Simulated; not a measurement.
## SrHfN2: pressure and energy above lowest point against volume scale

Results calculated with an electronic-structure code, not measured. Free energy against uniform scaling of the volume at fixed shape and fractions; periodic cell, basis, potentials, k mesh and filling as listed.

The cell before it is scaled or strained (space group R-3m, No. 166):
```
SrHfN2
1.0
      1.6784     0.9690     5.9220
     -1.6784     0.9690     5.9220
      0.0000    -1.9380     5.9220
Sr Hf N
1 1 2
Direct
  0.00000 0.00000 0.00000
  0.50000 0.50000 0.50000
  0.23263 0.23263 0.23263
  0.76737 0.76737 0.76737
```

Settings of every row: functional PBEsol; dispersion none; potentials PAW; wave cutoff 420 eV; density cutoff 1680 eV; k mesh 8x8x8; k shift 0x0x0; occupations fixed; smearing width 0 eV; spin none.

Limits: coarse k mesh, up to 40 meV an atom off; no spin-orbit coupling, which can matter with elements this heavy; the cell comes from a prototype or a list of computed structures and needn't be the stable phase.

```
row  volume scale  V (Å³/atom)  pressure (GPa)  energy above lowest point (meV/atom)
  1          0.94        13.58            5.78                                   6.7
  2          0.96       13.869            1.78                                     0
  3          0.98       14.158           -1.81                                   0.1
  4             1       14.447               ?                                     ?
  5          1.02       14.736           -7.94                                  18.1
  6          1.04       15.025          -10.55                                  34.8
  7          1.06       15.314          -12.88                                  55.9
```

Question: what pressure and energy above lowest point should row 4 give?

Worked fit of pressure. Take u = (V_r/V)^(2/3) − 1 with V_r = 14.447 Å³ an atom, which is twice the finite (Eulerian) strain; such expansions in the strain, on which the Birch-Murnaghan equation of state is built, carry the rest volume and the bulk modulus. The shown rows have u = 0.04212, 0.02759, 0.01356, -0.01312, -0.02581, -0.03811. Least squares give pressure = −5.042 + 229.91 × u + 638.4 × u² GPa; a straight line predicts inner rows, each left out in turn, worse (root mean square 0.38 against 0.0091 GPa). The rows lie off it by 0.01, -0.01, 0.00, 0.01, 0.00, 0.00. The pressure vanishes at u = 0.0207, or V = 14.01 Å³ an atom, and there the bulk modulus at fixed shape and fractions is B = −V dP/dV = (2/3)(1 + u) dP/du = 174 GPa. Letting shape and atoms relax would as a rule lower it, by much in layered, chain or molecular crystals. The withheld row has u = 0, so the fit gives −5.042 + 229.91 × (0) + 638.4 × (0)² = -5.04 GPa.

The calculation gave -5.04 GPa. The fit meets it to the printed digit.

Worked fit of energy above lowest point. Take u = (V_r/V)^(2/3) − 1 with V_r = 14.447 Å³ an atom, which is twice the finite (Eulerian) strain; such expansions in the strain, on which the Birch-Murnaghan equation of state is built, carry the rest volume and the bulk modulus. The shown rows have u = 0.04212, 0.02759, 0.01356, -0.01312, -0.02581, -0.03811. Least squares give energy above lowest point = 6.36 − 682.3 × u + 16299 × u² + 2247 × u³ meV/atom; a parabola predicts inner rows, each left out in turn, worse (root mean square 0.053 against 0.023 meV/atom). All shown rows lie on it to the printed digit. Its lowest point lies at u = 0.0208, or V = 14.01 Å³ an atom, and the curvature there gives the bulk modulus at fixed shape and fractions, B = (4/9)(1 + u)² E″(u)/V = 174 GPa. Letting shape and atoms relax would as a rule lower it, by much in layered, chain or molecular crystals. The withheld row has u = 0, so the fit gives 6.36 − 682.3 × (0) + 16299 × (0)² + 2247 × (0)³ = 6.4 meV/atom.

The calculation gave 6.3 meV/atom. The fit lies 0.1 meV/atom (1.6 % of the value, 0.18 % of the column's range) above it, one unit of the last digit.

Time and hardware: 7 timed runs behind this (inputs of 4 atoms) took 4.5 to 5 s of wall time each (median 4.6 s), on one thread of Arm Neoverse V1. The hosts were shared with other jobs. The program was a development build.
